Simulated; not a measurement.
Runs of the program on Cu2Se (Berzelianite). It takes space group F-43m (No. 216, cubic). The conventional cell has a = 5.840 Å, b = 5.840 Å, c = 5.840 Å, α = 90.00°, β = 90.00°, γ = 90.00°. Se (site symmetry -43m) is surrounded by 4 Cu at 2.53 Å. Around Cu (site symmetry -43m) lie 4 Cu at 2.53 Å. Around Cu (site symmetry -43m) lie 4 Se at 2.53 Å and 4 Cu at 2.53 Å.

```csv
task,level,spin,U,cell,k mesh,cutoff (eV),smearing,start of the occupations,double counting,hubbard projectors,basis error allowed,mesh quality,gap on the mesh (eV),pressure (GPa)
single point,PBE,off,-,as given,4 × 4 × 4,280,fermi-dirac 0.02 eV,-,-,-,0.002 eV/atom,coarse,none,-1.1
band structure,PBE+D4+U,off,Cu d U = 4 eV,volume scaled by 0.8,8 × 8 × 8,386,methfessel-paxton 0.01 eV,auto,fll,ortho-atomic,0.0005 eV/atom,not flagged,-,24.5
band structure,Slater exchange only,"non-collinear, antiferromagnetic start",-,volume scaled by 0.8,6 × 6 × 6,359,gaussian 0.05 eV,-,-,-,0.001 eV/atom,coarse,-,(a)
single point,PBE,off,-,as given,8 × 8 × 8,302,fermi-dirac 0.05 eV,-,-,-,0.001 eV/atom,not flagged,none,-1.6
single point,PBE,off,-,"atoms moved at random, drawn with an rms of 0.05 Å",8 × 8 × 8,324,fermi-dirac 0.05 eV,-,-,-,0.001 eV/atom,not flagged,none,-1.3
```

Alike in all rows: potentials or basis all-electron LAPW, scalar-relativistic.

Question: Estimate the missing entries.

Answer: (a) 25.6.

Caveats: some runs use coarse meshes; U is the effective U less J, on atomic orbitals that reach past the spheres (some runs); U without spin polarisation on a metal has little footing (some runs); pairwise dispersion overbinds metals, which lowers pressure and volume (some runs); the k mesh is thin for a metal, which can move the energy by tens of meV per atom (some runs); the starting moments weren't kept (some runs).

A k mesh can miss the band edges, and the runs leave out spin-orbit coupling on Se.

A gap of «none» marks a metal or a gap under the smearing width.

Time and hardware: 5 timed runs behind this (inputs of 3 atoms) needed 9.3 s to 3 min of wall time each (median 68 s), on 2 threads of Arm Neoverse N1 or Intel Xeon Platinum 8259CL (Skylake/Cascade Lake). Of these: PBE single point (3 runs), 9.3 s to 2.3 min each; PBE+D4+U band structure, 68 s. Launch command: `dft run input.yaml --threads 2 --pin off --max-ram 5120MiB --backend cpu --events-out ev --progress --plain --runs-dir out`. The times give a sense of scale, and aren't a controlled comparison. The hosts were shared, and the program was a development build.
